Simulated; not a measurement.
A crystal relaxed with r2SCAN has space group I4/mcm (No. 140) and a = 5.772 Å, c = 8.356 Å.

```csv
atom,site,x,y,z
Sr,4b,0.0000,0.5000,0.2500
Xx,4c,0.0000,0.0000,0.0000
O,8h,0.6922,0.1922,0.0000
O,4a,0.0000,0.0000,0.2500
```

With r2SCAN the valence top lies at X and the conduction bottom at Γ, 4.23 eV higher; the smallest vertical gap, at Γ–X (0.20 of the way from Γ), is 4.30 eV. With HSE06 the valence top lies at X and the conduction bottom at Γ, 5.22 eV higher; the smallest vertical gap, at Γ, is 5.30 eV. Meshes: r2SCAN 6×6×6, HSE06 4×4×4. r2SCAN's ε∞ is 4.2 along x and y, 4.3 along z.

Q: Which element is Xx?
A. Zr
B. Ti
C. Hf
D. Sn

A: A. Xx is Zr: SrZrO3 (I4/mcm) from a database of computed structures. Around Sr lie 8 O at 2.61–2.89 Å; around Zr lie 6 O at 2.09 Å; around O lie 2 Zr at 2.09 Å and 2 Sr at 2.61 Å; around O lie 2 Zr at 2.09 Å and 4 Sr at 2.89 Å.

(Simulation; spin polarisation is off.)

The runs are scalar-relativistic, without spin-orbit coupling.

The meshes of the hybrids are coarse, so their gaps aren't converged to the digits shown.

Timing: 6 timed runs behind this (inputs of 10 atoms) took 5.1 s to 1.8 min of wall time each (median 14 s), on 4 threads of Intel Xeon 6975P-C (Granite Rapids). For example: r2SCAN single point, 5.1 s; HSE06 single point, 74 s. This isn't a like-for-like benchmark. The hosts were shared, so the times are rough. The program was a development build.
